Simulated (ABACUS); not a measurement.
# NbGa3 (I4/mmm) in ABACUS: equation of state

Aim: energy against volume of NbGa3 in PBE, for its equilibrium volume and stiffness.

Everything below comes from runs of ABACUS 3.10.1. Logs are shortened: lines on timing, memory, paths and dates and some standing lists are left out, and cuts for length are marked.

## Step 1: The structure

Symmetry: I4/mmm, No. 139, tetragonal system. Conventional cell: a = 3.793 Å, b = 3.793 Å, c = 8.705 Å, α = 90.00°, β = 90.00°, γ = 90.00°. Nb (site symmetry 4/mmm) is surrounded by 12 Ga at 2.68 to 2.89 Å. Around Ga (site symmetry -4m2) lie 8 Ga at 2.68 to 2.89 Å and 4 Nb at 2.89 Å. Around Ga (site symmetry 4/mmm) lie 4 Nb at 2.68 Å and 8 Ga at 2.89 Å.

## Step 2: Equation of state, PBE, 14.72 Å³/atom (volume scaled by 0.94)

File INPUT:

```
INPUT_PARAMETERS
suffix              NbGa3
calculation         scf
basis_type          pw
pseudo_dir          ./
symmetry            1
dft_functional      pbe
ecutwfc             82
pseudo_rcut         10
nspin               1
nbands              32
ks_solver           dav
smearing_method     fd
smearing_sigma      0.00367493
scf_thr             1e-08
scf_nmax            100
mixing_type         broyden
mixing_beta         0.7
cal_force           1
cal_stress          1
kpar                4
```

File STRU:

```
ATOMIC_SPECIES
Nb 92.9064 Nb.upf
Ga 69.7230 Ga.upf

LATTICE_CONSTANT
1.8897261246

LATTICE_VECTORS
-1.8577850552 1.8577850552 4.2635995589
1.8577850552 -1.8577850552 4.2635995589
1.8577850552 1.8577850552 -4.2635995589

ATOMIC_POSITIONS
Direct

Nb
0.0
1
0.0000000000 0.0000000000 0.0000000000 1 1 1

Ga
0.0
3
0.2500000000 0.7500000000 0.5000000000 1 1 1
0.7500000000 0.2500000000 0.5000000000 1 1 1
0.5000000000 0.5000000000 0.0000000000 1 1 1
```

File KPT:

```
K_POINTS
0
Gamma
10 10 10 0 0 0
```

Potentials or basis: PseudoDojo NC SR 0.4.1 PBE standard, plane waves.

The run is started by

```sh
> OMP_NUM_THREADS=1 mpirun -np 4 abacus > log
```

running log:

```text
ABACUS v3.10.1

               Atomic-orbital Based Ab-initio Computation at UStc

 ------------------------------------------------------------------------------------

 READING GENERAL INFORMATION
                           global_out_dir = OUT.NbGa3/
                           global_in_card = INPUT
                               pseudo_dir = ./
[... 8 lines left out ...]

 READING ATOM TYPE 1
                               atom label = Nb
                      L=0, number of zeta = 1
                      L=1, number of zeta = 1
                      L=2, number of zeta = 1
             number of atom for this type = 1

 READING ATOM TYPE 2
                               atom label = Ga
                      L=0, number of zeta = 1
                      L=1, number of zeta = 1
                      L=2, number of zeta = 1
             number of atom for this type = 3

                        TOTAL ATOM NUMBER = 4
DIRECT COORDINATES
    atom                   x                   y                   z     mag                  vx                  vy                  vz
taud_Nb1            0.0000000000        0.0000000000        0.0000000000  0.0000        0.0000000000        0.0000000000        0.0000000000
taud_Ga1            0.2500000000        0.7500000000        0.5000000000  0.0000        0.0000000000        0.0000000000        0.0000000000
taud_Ga2            0.7500000000        0.2500000000        0.5000000000  0.0000        0.0000000000        0.0000000000        0.0000000000
taud_Ga3            0.5000000000        0.5000000000        0.0000000000  0.0000        0.0000000000        0.0000000000        0.0000000000

                          Volume (Bohr^3) = 397.213
                             Volume (A^3) = 58.8609

 Lattice vectors: (Cartesian coordinate: in unit of a_0)
             -1.85779            +1.85779             +4.2636
             +1.85779            -1.85779             +4.2636
             +1.85779            +1.85779             -4.2636
 Reciprocal vectors: (Cartesian coordinate: in unit of 2 pi/a_0)
                   +0           +0.269138           +0.117272
            +0.269138                  +0           +0.117272
            +0.269138           +0.269138                  +0
 The esolver type has been set to : ksdft_pw

                PAO radial cut off (Bohr) = 10

 Read in pseudopotential file is Nb.upf
                     pseudopotential type = NC
          exchange-correlation functional = PBE
                 nonlocal core correction = 1
                        valence electrons = 13
                                     lmax = 2
                           number of zeta = 4
[... 7 lines left out ...]
                PAO radial cut off (Bohr) = 10

 Read in pseudopotential file is Ga.upf
                     pseudopotential type = NC
          exchange-correlation functional = PBE
                 nonlocal core correction = 1
                        valence electrons = 13
                                     lmax = 2
[... 182 lines left out ...]
       max mesh points in Pseudopotential = 1001
     dq(describe PAO in reciprocal space) = 0.01
                                    max q = 1091

 number of pseudo atomic orbitals for Nb is 4
WARNING: norm of atomic wavefunction # 3 of atomic type Nb is 0.999884, renormalized
WARNING: norm of atomic wavefunction # 4 of atomic type Nb is 0.999302, renormalized

 number of pseudo atomic orbitals for Ga is 3
WARNING: norm of atomic wavefunction # 2 of atomic type Ga is 0.999997, renormalized
WARNING: norm of atomic wavefunction # 3 of atomic type Ga is 0.998668, renormalized

 -------------------------------------------
 SELF-CONSISTENT
 -------------------------------------------
                                 init_chg = atomic

 PW ALGORITHM --------------- ION=   1  ELEC=   1--------------------------------

 Notice: Threshold on eigenvalues was too large.
 hsover_error=0.52 > DRHO=0.155424
 Origin diag ethr = 0.01
 New diag ethr = 0.000298893

 Density error is 0.157114836475
                          Error Threshold = 0.000298893010264
----------------------------------------------------------
     Energy           Rydberg                 eV
----------------------------------------------------------
 E_KohnSham     -583.4339355297      -7938.0259297687
 E_Harris       -587.9689362770      -7999.7277803659
 E_Fermi        1.3029813874         17.7279712562
----------------------------------------------------------
[... 75 lines left out ...]
 Density error is 4.57794997556e-09
                          Error Threshold = 7.34533753252e-11
----------------------------------------------------------
     Energy           Rydberg                 eV
----------------------------------------------------------
 E_KohnSham     -583.4807404410      -7938.6627432569
 E_KS(sigma->0) -583.4805427064      -7938.6600529398
 E_Harris       -583.4804583775      -7938.6589055862
 E_band         5.4092272426         73.5963122757
 E_one_elec     -126.4951919740      -1721.0553804509
 E_Hartree      116.6093034557       1586.5509668082
 E_xc           -152.2077404402      -2070.8925496916
 E_Ewald        -421.3867160133      -5733.2603992884
 E_entropy(-TS) -0.0003954692        -0.0053806343
 E_descf        0.0000000000         0.0000000000
 E_exx          0.0000000000         0.0000000000
 E_Fermi        1.2615077786         17.1636938597
----------------------------------------------------------

 charge density convergence is achieved
 final etot is -7938.6627433 eV
 EFERMI = 17.16369386 eV

 STATE ENERGY(eV) AND OCCUPATIONS    NSPIN == 1
 1/26 kpoint (Cartesian) = 0.0000 0.0000 0.0000 (5023 pws)
       1       -37.7761     0.00200000
       2       -13.9840     0.00200000
       3       -13.9840     0.00200000
       4       -13.8288     0.00200000
       5        1.50239     0.00200000
       6        1.63483     0.00200000
[... 194 lines left out ...]
      31        21.2232    4.39305e-38
      32        21.6882    4.01765e-42

[... levels at 20 further k points ...]

------------------------------------------------------------------------------------------
 TOTAL-FORCE (eV/Angstrom)
------------------------------------------------------------------------------------------
                       Nb1         0.0000000000         0.0000000000         0.0000000000
                       Ga1         0.0000000000         0.0000000000         0.0000000000
                       Ga2         0.0000000000         0.0000000000         0.0000000000
                       Ga3         0.0000000000         0.0000000000         0.0000000000
------------------------------------------------------------------------------------------

----------------------------------------------------------------
 TOTAL-STRESS (KBAR)
----------------------------------------------------------------
       139.8346046314         0.0000000000         0.0000000000
         0.0000000000       139.8346046314        -0.0000000000
        -0.0000000000        -0.0000000000       134.1669269582
----------------------------------------------------------------
 TOTAL-PRESSURE: 137.945379 KBAR

 --------------------------------------------
 !FINAL_ETOT_IS -7938.6627432569248413 eV
 --------------------------------------------
```

It took 3.6 min on 4 MPI ranks of Intel Xeon Platinum 8259CL at 2.50GHz (Skylake/Cascade Lake), shared host; peak memory 0.76 GiB.

What came out:

| Quantity | Value |
| --- | --- |
| Free energy | -7938.6627 eV |
| Pressure | 13.8 GPa |
| Band gap on the k mesh | none (metal or under the smearing width) |

Caveat: there are fewer bands than atomic start orbitals, so a level may be missed at k points of high symmetry.

## Step 3: Equation of state, PBE, 15.03 Å³/atom (volume scaled by 0.96)

INPUT is that of step 2.

Edit STRU of step 2 so:

```diff
@@ -8,5 +8,5 @@
 LATTICE_VECTORS
--1.8577850552 1.8577850552 4.2635995589
-1.8577850552 -1.8577850552 4.2635995589
-1.8577850552 1.8577850552 -4.2635995589
+-1.8708684796 1.8708684796 4.2936258972
+1.8708684796 -1.8708684796 4.2936258972
+1.8708684796 1.8708684796 -4.2936258972
```

KPT is that of step 2.

Potentials or basis: PseudoDojo NC SR 0.4.1 PBE standard, plane waves.

The run is started by

```sh
> OMP_NUM_THREADS=1 mpirun -np 4 abacus > log
```

Wall time 3.6 min (4 MPI ranks of Intel Xeon Platinum 8259CL at 2.50GHz (Skylake/Cascade Lake), shared host); peak memory 0.76 GiB.

The run converged. Its results:

| Item | Value |
| --- | --- |
| Free energy | -7938.7561 eV |
| Pressure | 10.1 GPa |
| Band gap on the k mesh | none (metal or under the smearing width) |

Caveat: there are fewer bands than atomic start orbitals, so a level may be missed at k points of high symmetry.

## Step 4: Equation of state, PBE, 15.34 Å³/atom (volume scaled by 0.98)

INPUT is that of step 3.

Edit STRU of step 3 so:

```diff
@@ -8,5 +8,5 @@
 LATTICE_VECTORS
--1.8708684796 1.8708684796 4.2936258972
-1.8708684796 -1.8708684796 4.2936258972
-1.8708684796 1.8708684796 -4.2936258972
+-1.8837714286 1.8837714286 4.3232380460
+1.8837714286 -1.8837714286 4.3232380460
+1.8837714286 1.8837714286 -4.3232380460
```

KPT is that of step 3.

The run is started by

```sh
> OMP_NUM_THREADS=1 mpirun -np 4 abacus > log
```

It took 3.6 min on 4 MPI ranks of Intel Xeon Platinum 8259CL at 2.50GHz (Skylake/Cascade Lake), shared host; peak memory 0.8 GiB.

Results (log left out):

* Free energy: -7938.8221 eV
* Pressure: 6.8 GPa
* Band gap on the k mesh: none (metal or under the smearing width)

Caveat: there are fewer bands than atomic start orbitals, so a level may be missed at k points of high symmetry.

(Part 1 of 2 ends here.)
